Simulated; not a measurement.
## TaRu: the effect of functional

Crystal: TaRu.

```xyz
2
Lattice="1.6318 -2.3100 0.0000 1.6318 2.3100 0.0000 0.0000 0.0000 4.1062" Properties=species:S:1:pos:R:3 pbc="T T T"
Ta    1.6318    0.0000    2.0531
Ru    0.0000    0.0000    0.0000
```

The cell comes from a database or a generator and needn't be the stable form of this composition.

The cell isn't the ideal one: volume scaled by 0.96.

Alike in all runs:

```yaml
Program: an electronic-structure code
Task: single point
Potentials_or_basis: built-in PAW
k_mesh: 10 × 10 × 7
Occupations: fermi-dirac, width 0.05 eV
Spin: no spin polarisation
```

```csv
functional,cutoff,pressure (GPa)
LDA,420 eV (not typed: the program's choice for these potentials),-4.3
PBEsol,420 eV (not typed: the program's choice for these potentials),?
r2SCAN,500 eV (not typed: the program's choice for these potentials),5.4
```

Problem. What does the run with functional PBEsol give?

Solution. Pressure 1.3 GPa.

Caveats: the PAW data sets come from PBE, with cores solved anew for the run's functional, which leaves a small shift of forces and pressure.

Runs at the PBE level aren't shown here.

Wall time of the runs with 2 atoms in the input: LDA single point, 8.5 s; PBEsol single point, 10 s; r2SCAN single point, 18 s. They ran on 2 threads of Intel Xeon at 2.5 GHz (Skylake/Cascade Lake). The times give a sense of scale, and aren't a controlled comparison. The hosts were shared, and the program was a development build.
